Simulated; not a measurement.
# Ta5N6, one structure, two calculations

Cell: an entry of the Crystallography Open Database (COD), ions relaxed with PBE at fixed cell.

Space group P6_3/mcm (No. 193); a = 5.1760, c = 10.3530 Å, γ = 120.00°.

```csv
site,Wyckoff,site symmetry,x,y,z
Ta1,4d,3.2,0.3333,0.6667,0.0000
Ta5,6g,m2m,0.3248,0.0000,0.2500
N,12k,..m,0.3377,0.0000,0.6215
```

One atom of each set is listed.

First run. All values are calculated (DFT, PBE, plane waves and PAW, scalar-relativistic, 420 eV cutoff, Γ-centred 8×8×4 k-points, Fermi–Dirac smearing 0.05 eV), not measured.

| site | V_zz (10²¹ V/m²) | η |
| --- | --- | --- |
| Ta1 | -0.52 | 0.00 |
| Ta5 | -9.40 | 0.16 |
| N | -0.72 | 0.99 |

Second run. The same atoms and settings, except that spin–orbit coupling is included (fully relativistic PAW files).

Question: What does the second run give?

Answer: 

```json
{"site": "Ta1", "V_zz": "-0.30", "η": "0.00", "change of V_zz": "+0.22"}
{"site": "Ta5", "V_zz": "-9.84", "η": "0.19", "change of V_zz": "-0.44"}
{"site": "N", "V_zz": "-0.72", "η": "0.98", "change of V_zz": "0.00"}
```

The largest change of V_zz is on Ta5, from -9.40 to -9.84. In per cent, |V_zz| changes by +5 on Ta (all sites that start above 2).

At this cell the PBE pressure is 7 GPa, so with PBE the cell would grow if it were relaxed. The run finds no gap above 0.1 eV (a metal, or nearly one), so the gradients can move by 10 % or more with the k-mesh. With these PAW files V_zz is typically within 2 to 3 % of all-electron values, but misses above 10 % occur on Ta.

Cost: of two timed runs behind this (inputs of 22 atoms), the shorter needed 13 s of wall time and the longer 69 s, on 4 threads of AMD EPYC 9R45 (Zen 5). Launch command: `dft run input.yaml --threads 4 --pin off --max-ram 8192MiB --backend cpu --events-out ev --progress --plain --runs-dir out`. The hosts were shared, so the times are rough. The program was a development build.
